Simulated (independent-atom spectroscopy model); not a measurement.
**AlCuTe₂: photoelectron survey**

Material: AlCuTe₂, density 5.447 g/cm³ (from a cell in the Crystallography Open Database). Simulated survey. Each area is atoms × Dirac-Hartree-Slater cross section × dipole angular factor (unpolarised light) × TPP-2M mean free path, with flat transmission and tabulated elemental binding energies, so there are no chemical shifts. The TPP-2M gap parameter is set to 0, which shortens the paths if the solid is an insulator. At this photon energy non-dipole terms are ignored and TPP-2M is extrapolated. Listed are full shells bound by more than 14 eV, with kinetic energy above 150 eV and area above 1 % of the strongest (a doublet is listed only if both partners pass the cuts on binding and kinetic energy, and then whole if its stronger partner passes 1 %); Auger lines and the 2s levels of N, O and F are left out, and shallow levels are bands in real solids.

Conditions: photon energy 2984.3 eV, 54.7° between source and analyser.

| binding energy (eV) | assignment | relative intensity |
| --- | --- | --- |
| 40.4 | Te 4d5/2 | 14.0 |
| 41.9 | Te 4d3/2 | 9.9 |
| 72.6 | Al 2p | 1.2 |
| 75.1 | Cu 3p3/2 | 6.1 |
| 77.3 | Cu 3p1/2 | 3.2 |
| 103.3 | Te 4p | 35.7 |
| 117.8 | Al 2s | 3.2 |
| 122.5 | Cu 3s | 5.6 |
| 169.4 | Te 4s | 11.8 |
| 573.0 | Te 3d5/2 | 87.5 |
| 583.4 | Te 3d3/2 | 61.4 |
| 820.8 | Te 3p3/2 | 100.0 |
| 870.8 | Te 3p1/2 | 51.4 |
| 932.7 | Cu 2p3/2 | 41.2 |
| 952.3 | Cu 2p1/2 | 21.6 |
| 1006.0 | Te 3s | 39.4 |
| 1096.7 | Cu 2s | 26.3 |
| 1559.0 | Al 1s | 32.6 |

Task: How do the shares of the listed intensity compare with the atomic fractions?

Result: Te: 74.5 % of the intensity, 50.0 % of the atoms; Cu: 18.8 % of the intensity, 25.0 % of the atoms; Al: 6.7 % of the intensity, 25.0 % of the atoms. Subshell cross sections and mean free paths differ from peak to peak.
